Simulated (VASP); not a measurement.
A run of VASP 6.6.1:

INCAR

```
PREC = Accurate
ENCUT = 520
EDIFF = 1E-8
ISMEAR = 1
SIGMA = 0.2
LREAL = False
LASPH = True
NELM = 100
ALGO = Normal
ISIF = 2
LWAVE = False
LCHARG = False
MAGMOM = 0 0 0 0 0 0 0 0 0 0 0 0
LORBIT = 11
LSORBIT = True
GGA_COMPAT = False
LMAXMIX = 4
GGA = CA
LEFG = True
```

File KPOINTS:

```
Automatic mesh
0
Gamma
  5 5 5
```

POSCAR

```
GaPt3
1.0
    3.9098775800      0.0000000000      0.0000000000
    0.0000000000      3.9098775800      0.0000000000
    0.0000000000      0.0000000000      3.9098775800
Pt Ga
3 1
Direct
    0.5000000000      0.0000000000      0.5000000000
    0.5000000000      0.5000000000      0.0000000000
    0.0000000000      0.5000000000      0.5000000000
    0.0000000000      0.0000000000      0.0000000000
```

Potentials or basis: VASP PAW LDA potentials, release 54 (Pt, Ga_d).

Launch:

```sh
$ cat potpaw_LDA.54/Pt/POTCAR potpaw_LDA.54/Ga_d/POTCAR > POTCAR
$ mpirun -np 1 vasp_ncl > vasp.out
```

Hardware: 1 thread of AMD EPYC 7R43 64-Core Processor (Zen 3), on a shared host.

Estimate the wall time of this run.

Wall time 77 s on 1 thread of AMD EPYC 7R43 64-Core Processor (Zen 3) (shared host), peak memory 0.21 GiB. Counts: scf iterations 15, k points 10.
